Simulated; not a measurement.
Input and command of a calculation (plane waves; scalar-relativistic PAW potentials unless the input names others):

```yaml
crystal:
  lattice:
    - [0.0, -2.5488057612, -2.5488057612]
    - [-2.5488057612, 0.0, -2.5488057612]
    - [2.5488057612, 2.5488057612, -5.0976115224]
  atoms:
    - { symbol: Hf, position: [-0.0240260005, -0.0240260005, 4.296e-07] }
    - { symbol: Hf, position: [0.5240260005, 0.5240260005, 0.4999995704] }
    - { symbol: O, position: [0.1273604807, 0.1273604807, 0.6249997514] }
    - { symbol: O, position: [0.6226395193, 0.6226395193, 0.1250002486] }
    - { symbol: O, position: [0.3726395193, 0.3726395193, 0.8750002486] }
    - { symbol: O, position: [0.8773604807, 0.8773604807, 0.3749997514] }
basis:
  ecutwfc: 420
kpoints:
  mp_grid: { grid: [6, 6, 8] }
hamiltonian:
  xc: pbe
scf:
  occupations: { method: fermi_dirac, width: 0.3 }
  n_extra_bands: 0
  max_iter: 75
output:
  forces: true
  eigenvalues: true
  stress: true
```

```bash
dft run input.yaml --threads 2 --pin off --max-ram 5120MiB --backend cpu --events-out ev --progress --plain --runs-dir out
```

Question: Will this input run?

Answer: The program refuses it, because of too few bands (scf.n_extra_bands: not typed → 0). Also changed, but not at fault: scf.occupations: {"method": "gaussian", "width": 0.05} → {"method": "fermi_dirac", "width": 0.3}. With the sound run's settings it is accepted.

Abridged log:
```
Error: inconsistent input (scf.n_extra_bands, scf.occupations.method): n_bands = 38 leaves no empty band above the 38 bands per channel that the deck's 76 electrons occupy, and the occupations search for the Fermi level (a smearing at a finite width, or tetrahedra): a level found among occupied bands alone can fill a metal as an insulator; raise scf.n_extra_bands until at least 39 bands are solved (omitted, it auto-derives to 49) (see scf.n_extra_bands in the input reference)
```